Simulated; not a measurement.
**Convergence of ScS**

```yaml
crystal:
  lattice:
    - [0.00000, 2.58300, 2.58300]
    - [2.58300, 0.00000, 2.58300]
    - [2.58300, 2.58300, 0.00000]
  atoms:
    - { symbol: Sc, position: [0.50000, 0.50000, 0.50000] }
    - { symbol: S, position: [0.00000, 0.00000, 0.00000] }
```

Atom numbers follow the list: Sc1, S2.

The cell is COD entry 1539525, as deposited and not checked against the literature; nothing was relaxed.

Spin polarisation is left out, and whether a magnetic state lies lower isn't shown here.

The calculation used DFT, PBE, all-electron LAPW, scalar-relativistic.

Settings: a Γ-centred 10×10×10 k mesh, Fermi–Dirac smearing of 0.02 eV, basis error target 0.25 meV/atom, no spin polarisation. One setting is then changed at a time.

```tsv
LAPW cutoff (eV)	free energy less the base's (meV/atom)	P (GPa)
258 (base)	0.0	3.12
90	104	3.38
150	4.0	3.12
320	0.0	3.12
500	-0.1	3.12
```

Cost: 5 timed runs behind this (inputs of 2 atoms) needed 5.2 to 26 s of wall time each (median 13 s), on one thread of Arm Neoverse V1 (where recorded). Some hosts were shared, and the program was a development build.
